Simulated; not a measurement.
Crystal: Ni3Se2.

```
Se Ni
1.0
     3.01509    1.74076    2.42004
    -3.01509    1.74076    2.42004
     0.00000   -3.48153    2.42004
Se Ni
2 3
Direct
  0.75000 0.75000 0.75000
  0.25000 0.25000 0.25000
  0.25000 0.75000 0.50000
  0.75000 0.50000 0.25000
  0.50000 0.25000 0.75000
```

| Property | Result |
| --- | --- |
| Program | unnamed code |
| Task | single point |
| Functional | PBE |
| Potentials or basis | built-in PAW |
| Cutoff | 420 eV (not typed: the program's choice for these potentials) |
| k mesh | 6 × 6 × 6 |
| Occupations | fermi-dirac, width 0.05 eV |
| Spin | collinear spin, ferromagnetic start |
| Starting moments | [0.0, 0.0, 1.0, 1.0, 1.0] μB |

On this cell: pressure 1.7 GPa; largest force 0.496 eV/Å; net moment 0.00 μB per cell; band gap on the k mesh none (metal or under the smearing width).

The same run follows on a disturbed copy (atoms moved at random, drawn with an rms of 0.05 Å):

```
Se Ni
1.0
     3.01509    1.74076    2.42004
    -3.01509    1.74076    2.42004
     0.00000   -3.48153    2.42004
Se Ni
2 3
Direct
  0.74261 0.74647 0.76160
  0.25363 0.24593 0.24412
  0.25397 0.74842 0.49791
  0.73842 0.49204 0.24194
  0.50183 0.25570 0.75144
```

**Question.** What does the disturbed cell give?

**Answer.** The energy (extrapolated to zero smearing) moves by +14.0 meV/atom; pressure 2.3 GPa; largest force 0.964 eV/Å; net moment 0.00 μB per cell; band gap on the k mesh none (metal or under the smearing width).

Forces in eV/Å, atoms in the order of the input:
```
Se   0.099  0.821  0.497
Se  -0.324 -0.496 -0.609
Ni  -0.384 -0.193 -0.204
Ni   0.364 -0.085  0.877
Ni   0.245 -0.046 -0.561
```

Stress tensor (GPa, compression positive):
```
 0.40 -0.75  0.13
-0.75  2.88  0.40
 0.13  0.40  3.52
```

Caveats: the cell's inner coordinates are idealised or old, which leaves forces on the atoms; the starting moments weren't kept.

Time and hardware: of two timed runs behind this (PBE single point; inputs of 5 atoms), the shorter took 43 s of wall time and the longer 2.6 min, on 2 threads of Arm Neoverse N1. Launch command: `dft run input.yaml --threads 2 --pin off --max-ram 5120MiB --backend cpu --events-out ev --progress --plain --runs-dir out`. The hosts were shared, so the times are rough. The program was a development build.
